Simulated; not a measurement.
# ErCoC2 (Amm2): equation of state

How stiff is ErCoC2 in PBE, and what volume does it want? The cell is scaled to several volumes.

Everything below comes from runs of the program. Logs are shortened: lines on timing, memory, paths and dates and some standing lists are left out, and cuts for length are marked.

## (1) The structure

The structure is orthorhombic, space group Amm2 (No. 38). The conventional cell has a = 3.494 Å, b = 4.460 Å, c = 5.939 Å, α = 90.00°, β = 90.00°, γ = 90.00°. Around Er (site symmetry mm2) lie 8 C at 2.60 to 2.62 Å and 6 Co at 2.87 to 2.92 Å. Co (site symmetry mm2) has 4 C at 1.91 to 1.96 Å as nearest neighbours. C (site symmetry m) is surrounded by 1 C at 1.38 Å.

The cell comes from a database or a generator and needn't be the stable form of this composition.

## (2) Single point, PBE, collinear spin, ferromagnetic start, 10.88 Å³/atom (volume scaled by 0.94)

The input, input.yaml:

```yaml
crystal:
  lattice:
    - [3.4228368768, 0.0, 0.0]
    - [0.0, 2.1845195724, 2.9088554126]
    - [0.0, -2.1845195724, 2.9088554126]
  atoms:
    - { symbol: Er, position: [0.0, 0.99127039, 0.99127039], spin: 3.0 }
    - { symbol: Co, position: [0.5, 0.60756378, 0.60756378], spin: 2.0 }
    - { symbol: C, position: [0.5, 0.14416432, 0.45270152] }
    - { symbol: C, position: [0.5, 0.45270152, 0.14416432] }
hamiltonian:
  xc: pbe
  pseudopotentials: { kind: paw }
magnetization:
  spin_polarized: true
kpoints:
  mp_grid: { grid: [8, 8, 8] }
scf:
  occupations: { method: fermi_dirac, width: 0.05 }
output:
  forces: true
  stress: true
  eigenvalues: true
  write_density: true
  write_potential: true
  elf: true
  volumetric_format: npy
```

Potentials or basis: built-in PAW.

Started as:

```
$ dft run input.yaml --threads 2 --pin off --max-ram 5120MiB --backend cpu --events-out ev --progress --plain --runs-dir out
```

The log of the run:

```text
Warning: RAYON_NUM_THREADS=2 ignored (pool sized by the plan → 2); use --threads N
Engine: dft, aarch64-unknown-linux-gnu
Pseudopotentials: kind: paw
Pseudopotential: Er, paw, valence charge 22, recommended cutoff 420 eV (normal), Er.paw
Pseudopotential: Co, paw, valence charge 17, recommended cutoff 420 eV (normal), Co.paw
Pseudopotential: C, paw, valence charge 4, recommended cutoff 420 eV (normal), C.paw
Functional definition: PBE
  parameter kappa = 0.804
  parameter beta = 0.06672455060314922
  exchange = pbe_x(kappa = kappa, mu = beta*pi^2/3)
  correlation = pbe_c(beta = beta)
Crystal: 4 atoms, lattice volume = 43.501 Å³
Basis set: ecut = 420 eV, 845 PW (Γ), exchange–correlation on 48×50×50 points (8 copies of the dense FFT grid, shifted against one another)
Bands: 32, of which v1, the nominal top of the filled ones, is band 24 counted from 1 (23 counted from 0)
Symmetry: 4 space group operations
Space group: Amm2 (ITA 38), of the structure as read, at distance tolerance 3.5e-5 Å
Magnetic group: BNS 38.187 (UNI 285), of the structure as read, at distance tolerance 3.5e-5 Å
k-points: 105 of 512 (time reversal used)
Non-local potential: Er, projectors of the file, l = 0: 3, l = 1: 2, l = 2: 2, l = 3: 3
Non-local potential: Co, projectors of the file, l = 0: 3, l = 1: 2, l = 2: 3, l = 3: 1
Non-local potential: C, projectors of the file, l = 0: 2, l = 1: 2, l = 2: 1
PAW form: soft (Blöchl's): semilocal exchange-correlation on the pseudo side does not see the compensation charge
PAW one-centre angular grid: Er, 590 points (default); XC on 64 Gauss nodes
PAW one-centre angular grid: Co, 590 points (default); XC on 64 Gauss nodes
PAW one-centre angular grid: C, 110 points (default); XC on 64 Gauss nodes
Initial density: superposition of atomic densities (chi_scale 0.1, normalization cell, long waves kept (reshape's long-wave potential 0.00 eV rms))
Starting moments: Σ|m| = 5 μB on 2 of 4 sites
Initial wavefunctions: pseudopotential atomic-orbital guess
Functional: x = pbe(κ = 0.804, μ = 0.2195149727645171), c = pbe(β = 0.06672455060314922)
SCF iter   1: F=—  HF=-17720.437736 eV  |F-HF|=—  |Δ(HF+E_count)|=         —  Δρ=1.43e-1 (↑1.43e-1 ↓4.48e-2)  dr2=6.96e0  dr2_m=2.22e0  M=3.205 μB ∫|m|=3.396 μB  β_m=0.30  ethr=3.10e-3  ⟨swp⟩=5.3  Hψ=31143  notcnv=0
Mixer restart at iter 1: flushing history
preconditioner: auto → Kerker (q_TF=auto, 2.764 Å⁻¹)  [metal: Δε(μ)=0.001 eV  Ē_g=11.393 eV  σ=0.050 eV  W_gap=0.01  n_scr=16 (ndim 8)  ℏωp=34.2 eV  f_vac=0.000  D(μ)=11.24/eV (n_scr^D=236)]
[... 16 lines left out ...]
SCF iter  14: F=—  HF=-17716.335976 eV  |F-HF|=—  |Δ(HF+E_count)|=         —  Δρ=2.29e-2 (↑1.17e-2 ↓2.29e-2)  dr2=4.42e-1  dr2_m=2.23e-2  M=2.841 μB ∫|m|=2.902 μB  β_m=0.79  ethr=6.31e-6  ⟨swp⟩=4.5  Hψ=23778  notcnv=0  defer=368
Mixer restart at iter 14: flushing history
SCF iter  15: F=—  HF=-17716.640571 eV  |F-HF|=—  |Δ(HF+E_count)|=   3.05e-1  Δρ=2.33e-2 (↑2.21e-2 ↓2.33e-2)  dr2=6.11e-1  dr2_m=8.68e-3  M=2.876 μB ∫|m|=2.934 μB  β_m=0.43  ethr=6.31e-6  ⟨swp⟩=5.0  Hψ=26109  notcnv=0  defer=376
SCF iter  16: F=—  HF=-17716.183645 eV  |F-HF|=—  |Δ(HF+E_count)|=   4.57e-1  Δρ=8.11e-3 (↑8.11e-3 ↓5.77e-3)  dr2=6.05e-2  dr2_m=4.59e-3  M=2.852 μB ∫|m|=2.904 μB  β_m=0.79  ethr=6.31e-6  ⟨swp⟩=5.0  Hψ=24302  notcnv=0  defer=364
SCF iter  17: F=—  HF=-17716.157985 eV  |F-HF|=—  |Δ(HF+E_count)|=   2.57e-2  Δρ=2.06e-3 (↑1.30e-3 ↓2.06e-3)  dr2=2.11e-3  dr2_m=7.89e-4  M=2.827 μB ∫|m|=2.869 μB  β_m=0.81  ethr=6.31e-6  ⟨swp⟩=3.0  Hψ=20228  notcnv=0  defer=367
SCF iter  18: F=—  HF=-17716.159767 eV  |F-HF|=—  |Δ(HF+E_count)|=   1.78e-3  Δρ=6.35e-3 (↑5.87e-3 ↓6.35e-3)  dr2=4.00e-2  dr2_m=9.56e-4  M=2.810 μB ∫|m|=2.849 μB  β_m=0.80  ethr=4.48e-6  ⟨swp⟩=3.0  Hψ=14536  notcnv=0  defer=367  recentre
SCF iter  19: F=—  HF=-17716.164675 eV  |F-HF|=—  |Δ(HF+E_count)|=   4.91e-3  Δρ=3.98e-3 (↑3.69e-3 ↓3.98e-3)  dr2=1.70e-2  dr2_m=7.17e-5  M=2.808 μB ∫|m|=2.847 μB  β_m=0.81  ethr=4.48e-6  ⟨swp⟩=3.0  Hψ=16684  notcnv=0  defer=365
SCF iter  20: F=—  HF=-17716.164039 eV  |F-HF|=—  |Δ(HF+E_count)|=   6.36e-4  Δρ=1.18e-3 (↑9.83e-4 ↓1.18e-3)  dr2=1.40e-3  dr2_m=6.41e-5  M=2.798 μB ∫|m|=2.836 μB  β_m=0.91  ethr=4.48e-6  ⟨swp⟩=2.0  Hψ=13739  notcnv=0  defer=368
SCF iter  21: F=—  HF=-17716.164049 eV  |F-HF|=—  |Δ(HF+E_count)|=   1.03e-5  Δρ=3.10e-4 (↑2.08e-4 ↓3.10e-4)  dr2=7.49e-5  dr2_m=1.41e-6  M=2.793 μB ∫|m|=2.832 μB  β_m=0.95  ethr=2.98e-6  ⟨swp⟩=2.0  Hψ=10935  notcnv=0  defer=369
SCF iter  22: F=—  HF=-17716.164111 eV  |F-HF|=—  |Δ(HF+E_count)|=   6.15e-5  Δρ=7.22e-5 (↑6.42e-5 ↓7.22e-5)  dr2=9.60e-6  dr2_m=3.09e-8  M=2.795 μB ∫|m|=2.834 μB  β_m=0.98  ethr=1.59e-7  ⟨swp⟩=2.0  Hψ=11559  notcnv=0  defer=369
SCF iter  23: F=—  HF=-17716.909542 eV  |F-HF|=—  |Δ(HF+E_count)|=         —  Δρ=2.12e-2 (↑1.15e-3 ↓2.12e-2)  dr2=2.30e-2  dr2_m=4.54e-2  M=2.786 μB ∫|m|=2.833 μB  β_m=1.00  ethr=2.04e-8  ⟨swp⟩=2.0  Hψ=10847  notcnv=0  defer=369
Mixer restart at iter 23: flushing history
SCF iter  24: F=—  HF=-17716.067407 eV  |F-HF|=—  |Δ(HF+E_count)|=   8.42e-1  Δρ=2.18e-3 (↑1.07e-3 ↓2.18e-3)  dr2=2.26e-3  dr2_m=3.32e-4  M=2.781 μB ∫|m|=2.827 μB  β_m=0.98  ethr=1.06e-4  ⟨swp⟩=2.8  Hψ=12105  notcnv=0  defer=369
SCF iter  25: F=—  HF=-17716.069793 eV  |F-HF|=—  |Δ(HF+E_count)|=   2.39e-3  Δρ=1.43e-3 (↑1.43e-3 ↓1.21e-3)  dr2=1.55e-3  dr2_m=6.70e-5  M=2.788 μB ∫|m|=2.834 μB  β_m=0.98  ethr=4.82e-6  ⟨swp⟩=2.9  Hψ=14774  notcnv=0  defer=377
SCF iter  26: F=—  HF=-17716.068326 eV  |F-HF|=—  |Δ(HF+E_count)|=         —  Δρ=1.14e-3 (↑5.14e-4 ↓1.14e-3)  dr2=1.05e-3  dr2_m=5.20e-5  M=2.784 μB ∫|m|=2.830 μB  ethr=3.29e-6  ⟨swp⟩=3.0  Hψ=13559  notcnv=0  defer=366
Mixer restart at iter 26: flushing history
SCF iter  27: F=—  HF=-17716.164109 eV  |F-HF|=—  |Δ(HF+E_count)|=         —  Δρ=3.97e-5 (↑3.02e-5 ↓3.97e-5)  dr2=1.68e-6  dr2_m=7.09e-8  M=2.795 μB ∫|m|=2.833 μB  β_m=0.98  ethr=2.04e-8  ⟨swp⟩=6.1  Hψ=18636  notcnv=0  defer=340
SCF iter  28: F=—  HF=-17716.164110 eV  |F-HF|=—  |Δ(HF+E_count)|=   4.25e-7  Δρ=4.92e-5 (↑4.92e-5 ↓4.20e-5)  dr2=1.77e-6  dr2_m=1.07e-8  M=2.795 μB ∫|m|=2.833 μB  β_m=0.78  ethr=3.58e-9  ⟨swp⟩=2.0  Hψ=13351  notcnv=0  defer=340
SCF iter  29: F=—  HF=-17716.164109 eV  |F-HF|=—  |Δ(HF+E_count)|=   2.25e-7  Δρ=2.10e-5 (↑1.34e-5 ↓2.10e-5)  dr2=4.35e-7  dr2_m=1.25e-8  M=2.795 μB ∫|m|=2.834 μB  β_m=0.77  ethr=3.58e-9  ⟨swp⟩=2.0  Hψ=11671  notcnv=0  defer=340
SCF iter  30: F=—  HF=-17716.164110 eV  |F-HF|=—  |Δ(HF+E_count)|=   2.08e-8  Δρ=8.20e-6 (↑8.20e-6 ↓5.64e-6)  dr2=5.41e-8  dr2_m=2.57e-9  M=2.795 μB ∫|m|=2.833 μB  β_m=0.88  ethr=9.25e-10  ⟨swp⟩=2.3  Hψ=11925  notcnv=0  defer=340
SCF iter  31: F=—  HF=-17716.164110 eV  |F-HF|=—  |Δ(HF+E_count)|=   2.94e-8  Δρ=8.14e-6 (↑7.68e-6 ↓8.14e-6)  dr2=5.98e-8  dr2_m=2.08e-9  M=2.795 μB ∫|m|=2.834 μB  β_m=0.66  ethr=1.15e-10  ⟨swp⟩=2.0  Hψ=10917  notcnv=0  defer=340
SCF iter  32: F=—  HF=-17716.164110 eV  |F-HF|=—  |Δ(HF+E_count)|=   1.75e-8  Δρ=3.23e-6 (↑1.97e-6 ↓3.23e-6)  dr2=6.56e-9  dr2_m=3.24e-10  M=2.795 μB ∫|m|=2.833 μB  β_m=0.76  ethr=1.15e-10  ⟨swp⟩=2.0  Hψ=11884  notcnv=0  defer=340
SCF iter  33: F=-17716.164109 eV  HF=-17716.164110 eV  |F-HF|=9.88e-8  |Δ(HF+E_count)|=   8.06e-9  Δρ=1.20e-5 (↑5.35e-6 ↓1.20e-5)  dr2=9.69e-8  dr2_m=1.01e-8  M=2.795 μB ∫|m|=2.834 μB  ethr=1.40e-11  ⟨swp⟩=11.7  Hψ=51630  notcnv=0
SCF 1 converged in 33 iterations: F = -17716.164109 eV  dr2 = 9.69e-8
SCF converged after 33 iterations
Magnetization: 2.7948 μB (24.8974 up, 22.1026 down)
Absolute magnetization: 2.8296 μB (∫|ρ↑−ρ↓|, with the PAW one-centre terms)
Spin contamination: 0.0724 ħ² per cell (⟨S²⟩ above its minimum at these occupations)
Per-site moments (μB) at R_I (Å): [(2.684468079777531, 1.0491784759150211), (0.0984131159947203, 0.7733344702610183), (0.0005174970853012629, 0.556054580576132), (0.0005174970853009304, 0.556054580576132)]
Free energy (F): -17716.164109 eV
Harris-Foulkes:  -17716.164110 eV  (|F-HF|=9.88e-8)
Internal energy: -17716.141643 eV  (E = F + TS)
E sigma→0 (E₀):  -17716.152876 eV
Entropy (-TS):   -0.022466 eV (-5.617 meV/atom)
Fermi energy:    17.109145 eV
--- Per-component energies (eV) ---
  E_band       = -89.008090
  E_kinetic    = 1030.927979
  E_local      = -7303.447533  (includes V_loc(G=0)·N_el)
  E_nonlocal   = 1162.448531
  E_hartree    = 3103.367435
  E_xc         = -459.166540
  E_vxc        = -564.105726  (∫ρ·V_xc dr)
  E_paw        = -8833.042870  (= ΣΔE_a)
  E_vpaw       = -621.565646  (= ΣTr[D̂ρ^β])
  E_aug_tail   = 0.000145  (compensation charges beyond the density's cutoff)
  E_ewald      = -6417.228791
  E_smearing   = -0.022466  (= −TS)
  E_closure    = 0.000000  (closes the sum)
  Σ components = -17716.164109   (vs F -17716.164109, Δ=0.00e0)
--- Forces (eV/Å), atoms counted from 1 ---
  atom   1  Er     0.00000000     0.00000000     0.17136100
  atom   2  Co     0.00000000     0.00000000     0.13896370
  atom   3  C      0.00000000    -0.87929799    -0.15518888
  atom   4  C      0.00000000     0.87929799    -0.15518888
  max |Σ_I F_I| component: 5.31e-5 eV/Å
--- Stress (GPa, compression-positive) ---
       14.109521       0.000000       0.000000
        0.000000      23.759287       0.000000
        0.000000       0.000000      19.857740
  P = ⅓ Tr σ = 19.2422 GPa (192.422 kbar)
--- Band table (eV; the first three rows and the last of 210) ---
  k-point 0 ↑: bands = ["-77.8429", "-41.3406", "-41.2564", "-40.8685", "-32.1737", "-6.1975", "-6.0787", "-6.0398", "1.1865", "8.8494", "10.5506", "12.0903", "13.3020", "13.6478", "13.7977", "14.1138", "14.1144", "14.4858", "14.7936", "14.9556", "15.0341", "15.6091", "15.8343", "15.9604", "16.9834", "18.6891", "18.9902", "19.7954", "22.4409", "22.5820", "22.6813", "23.9545"]
  k-point 1 ↑: bands = ["-77.8429", "-41.3408", "-41.2565", "-40.8684", "-32.1719", "-6.2303", "-6.0730", "-6.0665", "1.3008", "8.6633", "10.6358", "12.2889", "13.1614", "13.6247", "13.8405", "14.1074", "14.1880", "14.5392", "14.7902", "14.9182", "15.0420", "15.6000", "15.6083", "15.8212", "16.8330", "18.6187", "19.4107", "19.8705", "22.4142", "22.4414", "22.8746", "24.1747"]
  k-point 2 ↑: bands = ["-77.8429", "-41.3412", "-41.2569", "-40.8683", "-32.1675", "-6.3408", "-6.0943", "-6.0592", "1.5822", "8.2594", "10.9056", "12.6135", "12.8446", "13.5930", "13.8727", "14.1062", "14.3263", "14.6209", "14.7530", "14.8395", "14.9460", "15.1036", "15.5948", "15.8610", "16.6534", "18.5660", "19.9243", "20.0508", "22.3510", "22.5432", "23.1513", "24.0994"]
  k-point 104 ↓: bands = ["-77.7171", "-41.2097", "-41.1422", "-40.7534", "-30.9538", "-5.7654", "-5.5492", "-5.4748", "2.1058", "9.1629", "10.0427", "11.5609", "12.6015", "14.1026", "14.7616", "15.9094", "16.0074", "16.0772", "16.1335", "16.2695", "16.5618", "16.6575", "17.1232", "17.3065", "17.3956", "17.5670", "20.1797", "22.7606", "24.3747", "25.0310", "25.0433", "25.8272"]
```

It took 71 s on 2 threads of Arm Neoverse V2, shared host; peak memory 0.59 GiB.

What came out:

```yaml
Free_energy: -17716.1641 eV
Pressure: 19.2 GPa
Band_gap_on_the_k_mesh: none (metal or under the smearing width)
Net_moment: 2.79 μB per cell
Absolute_moment: 2.83 μB per cell
Site_moments: Er +2.68; Co +0.10; C +0.00 μB
```

Caveat: the magnetic or orbital state may not be the lowest; spin-orbit coupling is left out, which moves the levels of the heavy elements; without U or exact exchange the f levels are misplaced, which can close gaps and shift moments and volumes.

(Continued in part 2 of 2.)
